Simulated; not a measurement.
The system is Hf.

```
Hf
1.0
    -1.80500    1.80500    1.80500
     1.80500   -1.80500    1.80500
     1.80500    1.80500   -1.80500
Hf
1
Direct
  0.00000 0.00000 0.00000
```

This isn't the form of Hf at room conditions, which is hcp.

Base run:

* Program: an electronic-structure code
* Functional: r2SCAN
* Potentials or basis: all-electron LAPW, scalar-relativistic
* Cutoff: 213 eV (chosen from the basis error)
* Basis error allowed: 0.001 eV/atom
* k mesh: 10 × 10 × 10
* Occupations: fermi-dirac, width 0.05 eV
* Spin: no spin polarisation

Its results: pressure -5.5 GPa.

Q: The run is repeated on the same cell with these changes: functional from r2SCAN to PBEsol. What comes out?

A: Pressure -9.0 GPa.

Wall times: PBEsol band structure, 6 s; r2SCAN band structure, 7.9 s. They ran on one thread of Arm Neoverse V2. The times give a sense of scale, and aren't a controlled comparison. The hosts were shared, and the program was a development build.
